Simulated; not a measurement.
**Calculated quadrupolar parameters for BiAsO₄**

The cell is a structure deposited in the COD whose atoms were relaxed with PBE, the cell held.

Space group P2_1/c (No. 14); a = 6.7320, b = 7.1590, c = 8.3017 Å, β = 126.78°.

| site | Wyckoff | site symmetry | x | y | z |
| --- | --- | --- | --- | --- | --- |
| Bi | 4e | 1 | 0.8057 | 0.1389 | 0.7200 |
| As | 4e | 1 | 0.3133 | 0.1623 | 0.7009 |
| O9 | 4e | 1 | 0.1649 | 0.9976 | 0.7389 |
| O13 | 4e | 1 | 0.1257 | 0.3547 | 0.6093 |
| O17 | 4e | 1 | 0.3594 | 0.1057 | 0.5228 |
| O21 | 4e | 1 | 0.6161 | 0.2072 | 0.8923 |

One atom of each set is listed.

The numbers come from a DFT calculation (PBE, plane waves and PAW, scalar-relativistic, 420 eV cutoff, Γ-centred 4×3×4 k-points, Fermi–Dirac smearing 0.02 eV).

C_Q = eQV_zz/h, which is 24.18 MHz for Q = 1 b and V_zz = 10²¹ V/m²; η = (V_xx − V_yy)/V_zz.

209Bi: I = 9/2, Q = -516.0 mb; 75As: I = 3/2, Q = 311.0 mb; 17O: I = 5/2, Q = -25.58 mb. Quadrupole moments are those of Pyykkö's year-2017 table.

```json
{"site": "Bi", "atoms": "4", "first shell": "8 O at 2.36–2.60 Å", "V_zz (10²¹ V/m²)": "2.54", "η": "0.66", "C_Q (MHz)": "-31.7"}
{"site": "As", "atoms": "4", "first shell": "4 O at 1.69–1.73 Å", "V_zz (10²¹ V/m²)": "5.03", "η": "0.86", "C_Q (MHz)": "37.8"}
{"site": "O9", "atoms": "4", "first shell": "1 As at 1.69 Å; also 2 Bi at 2.54–2.58 Å", "V_zz (10²¹ V/m²)": "13.32", "η": "0.40", "C_Q (MHz)": "-8.24"}
{"site": "O13", "atoms": "4", "first shell": "1 As at 1.71 Å; also 3 Bi at 2.36–3.20 Å", "V_zz (10²¹ V/m²)": "11.88", "η": "0.60", "C_Q (MHz)": "-7.35"}
{"site": "O17", "atoms": "4", "first shell": "1 As at 1.73 Å; also 2 Bi at 2.38–2.42 Å", "V_zz (10²¹ V/m²)": "10.90", "η": "0.56", "C_Q (MHz)": "-6.74"}
{"site": "O21", "atoms": "4", "first shell": "1 As at 1.70 Å; also 2 Bi at 2.47 Å", "V_zz (10²¹ V/m²)": "12.67", "η": "0.53", "C_Q (MHz)": "-7.84"}
```

At O9, O13, O17 and O21 V_zz points along its bond to As (within 6°) in each case.

At this cell the principal stresses reach 5 GPa in size with PBE, which can matter for small gradients. Spin–orbit coupling is left out, which by the program's warning shifts gradients at and beside heavy atoms such as Bi by some per cent, and by up to a factor of two.

The relaxation (7 steps) took 5.3 min of wall time (5.4 min of CPU time) and 1.1 GiB at its peak, on 1 thread of Arm Neoverse V2 (aarch64; 8 cores open to the job, memory cap 3.0 GiB, no GPU), a shared host with a load of 0.3 a core.
